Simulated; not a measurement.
In: the effect of functional

The system is In.

```
In
1.0
    -1.61456    1.61456    2.45710
     1.61456   -1.61456    2.45710
     1.61456    1.61456   -2.45710
In
1
Direct
  0.00000 0.00000 0.00000
```

The cell isn't the ideal one: volume scaled by 0.98.

Alike in all runs:

| Quantity | Value |
| --- | --- |
| Program | unnamed code |
| Task | single point |
| Potentials or basis | all-electron LAPW, scalar-relativistic |
| Cutoff | 182 eV (chosen from the basis error) |
| Basis error allowed | 0.001 eV/atom |
| k mesh | 11 × 11 × 11 |
| Occupations | fermi-dirac, width 0.05 eV |
| Spin | no spin polarisation |

| functional | pressure (GPa) |
| --- | --- |
| LDA | ? |
| PBEsol | -0.1 |
| r2SCAN | 1.2 |

**Question.** What does the run with functional LDA give?

**Answer.** Pressure -1.8 GPa.

Wall-clock times: LDA single point, 5.9 s; PBEsol single point, 6 s; r2SCAN single point, 7.4 s. They ran on one thread of Intel Xeon Platinum 8488C (Sapphire Rapids). This isn't a like-for-like benchmark. The hosts were shared, and the program was a development build.
